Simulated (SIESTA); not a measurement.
# TaSe2 under changes of volume

One of the cells (23.449 Å³/atom); the others are scaled copies at fixed shape and fractional positions:

```
CELL_PARAMETERS angstrom
1.73590 1.00222 6.73927
-1.73590 1.00222 6.73927
0.00000 -2.00445 6.73927
ATOMIC_POSITIONS crystal
Ta 0.99994 0.99994 0.99994
Se 0.58417 0.58417 0.58417
Se 0.74889 0.74889 0.74889
```

Measurements of this composition are mostly on another form, of space group No. 194.

```yaml
Program: SIESTA 5.4.2
Functional: PBEsol
Potentials_or_basis: PseudoDojo 0.4 standard (PBEsol files)
Basis: DZP (energy shift 0.003 Ry; two zetas on semicore shells)
Grid_cutoff: 800 Ry
Energy_shift: 0.003 Ry
k_mesh: 9 × 9 × 9
Occupations: fermi-dirac, width 0.05 eV
Spin: no spin polarisation
```

```csv
volume (Å³/atom),energy over the lowest point (meV/atom),pressure (GPa),largest force (eV/Å)
22.043,26.36,7.1,1.353
22.512,9.97,4.2,0.997
22.981,1.45,1.7,0.669
23.449,0.00,-0.6,0.364
23.918,?,?,?
24.387,15.89,-4.6,0.191
24.856,31.82,-6.2,0.432
```

Question: What does the run at 23.918 Å³/atom give?

Answer: Energy over the lowest point 5.05 meV/atom; pressure -2.7 GPa; largest force 0.079 eV/Å.

Worked out: A Birch-Murnaghan fit of order 3 (a polynomial in V^(-2/3)) to the other rows has its minimum at 23.31 Å³/atom with B0 = V·E''(V) = 112 GPa and B' = 4.2 at fixed shape and positions, which overstates the stiffness. It gives 5.06 meV/atom at 23.918 Å³/atom, against the run's 5.05, and -dE/dV = -2.7 GPa, against -2.7.

Energies are extrapolated to zero smearing.

Caveats: short orbitals over semicore shells can move pressures by several GPa; the basis of atomic orbitals isn't converged, which shifts pressures, moduli and gaps; forces of over 1 eV/Å show positions far from the minimum, so gaps and moduli don't describe the material at rest (some runs).

Cost: 7 timed runs behind this (PBEsol single point; inputs of 3 atoms) needed 3.6 to 3.9 min of wall time each (median 3.7 min), on one thread of Intel Xeon 6975P-C (Granite Rapids). Launch command of the longest: `siesta TaSe2.fdf > TaSe2.out 2>&1`. The hosts were shared with other jobs.
